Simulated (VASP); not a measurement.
# k-point mesh for one kind of calculation, cells with a gap against metallic cells

VASP 6.6.1, energy difference of two geometries with PBE. Wanted: energy difference within 0.5 meV/atom.

For each material the setting was tightened step by step while the others stayed fixed. A value counts as enough if it and every tighter one keep the quantity within half of the tolerance of the tightest run.

Cells with a gap here need spacings of 0.32 to 0.48 1/Å, metallic cells 0.15 to 0.28 1/Å; the medians are 0.41 and 0.195 1/Å.

| Material | Metallic here | k mesh (largest spacing, 1/Å) |
|---|---|---|
| Hf (P6_3/mmc) | yes | 13 × 13 × 7 (0.18) |
| AlP (F-43m) | no | 6 × 6 × 6 (0.33) |
| Al (Fm-3m) | yes | 13 × 13 × 13 (0.21) |
| SrO (Fm-3m) | no | 5 × 5 × 5 (0.42) |
| Ga (Cmce) | yes | 6 × 6 × 5 (0.28) |
| KBr (Fm-3m) | no | 4 × 4 × 4 (0.41) |
| ZnS (P6_3mc) | no | 4 × 4 × 3 (0.48) |
| Be (P6_3/mmc) | yes | 22 × 22 × 12 (0.15) |
| GaAs (F-43m) | no | 6 × 6 × 6 (0.32) |

The spacing is the largest over the three reciprocal axes, with the factor 2π.

Time and hardware: 9 timed runs behind this (PBE relaxation) needed 3.2 to 43 min of wall time each (median 6.5 min), on 1 to 8 MPI ranks of various AMD EPYC and Intel Xeon processors. Launch command of the longest: `mpirun -np 8 vasp_std > vasp.out`. The hosts were shared with other jobs, which can slow a run.
